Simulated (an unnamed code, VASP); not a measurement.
# Two plane-wave programs on MgO2

```
Mg O
1.0
     4.82861    0.00000    0.00000
     0.00000    4.82861    0.00000
     0.00000    0.00000    4.82861
Mg O
4 8
Direct
  0.00000 0.00000 0.00000
  0.50000 0.00000 0.50000
  0.50000 0.50000 0.00000
  0.00000 0.50000 0.50000
  0.58942 0.91058 0.08942
  0.91058 0.08942 0.58942
  0.08942 0.58942 0.91058
  0.41058 0.41058 0.41058
  0.58942 0.58942 0.58942
  0.91058 0.41058 0.08942
  0.08942 0.91058 0.41058
  0.41058 0.08942 0.91058
```

The cell is a database's computed one.

Alike in both runs: task relaxation of cell and atoms; functional revPBE; dispersion D4; k mesh 6 × 6 × 6; occupations fermi-dirac, width 0.05 eV; no spin polarisation.

```csv
,VASP,unnamed code
version,VASP 6.6.1,unnamed code
potentials or method,"VASP PAW PBE potentials, release 64 (Mg, O)",unnamed-code PAW
plane-wave cutoff (eV),600,420
valence electrons in the cell,56,88
```

The unnamed code gave:

```
relaxed volume (Å³/atom)                                     : 9.64
relaxed cell length with the largest relative difference (Å) : 4.872
energy change over the relaxation (meV/atom)                 : -3
```

Question: What did VASP give for the same quantities?

Answer: Relaxed volume (Å³/atom): 9.58; relaxed cell length with the largest relative difference (Å): 4.863; energy change over the relaxation (meV/atom): -2.

The two sets of potentials don't hold the same shells in valence.

Caveats: the PAW data sets were made with another functional, which shifts forces and pressure a little (VASP); the plane-wave basis is chosen anew once the cell has moved, so the energies of steps on either side of that aren't comparable (unnamed code); the pressure holds a Pulay correction of +0.8 GPa for the finite cutoff (unnamed code); the PAW data sets come from PBE, with cores solved anew for the run's functional, which leaves a small shift of forces and pressure (unnamed code). A k mesh can miss the band edges.

Cost of the runs:

|  | VASP | unnamed code |
| --- | --- | --- |
| wall time | not given | 15 s |
| run on | 1 core | 4 threads |
| processor | Intel Xeon Platinum 8375C (Ice Lake) | Arm Neoverse V2 |
| launch command | `mpirun -np 1 vasp_std > vasp.out` | `dft run input.yaml --threads 4 --pin off --max-ram 11264MiB --backend cpu --events-out ev --progress --plain --runs-dir out` |

Each time is that of a single run on a shared host, so it is rough. The unnamed code's time covers its whole relaxation, of 7 steps. The unnamed code was a development build. These times show the scale of the cost.
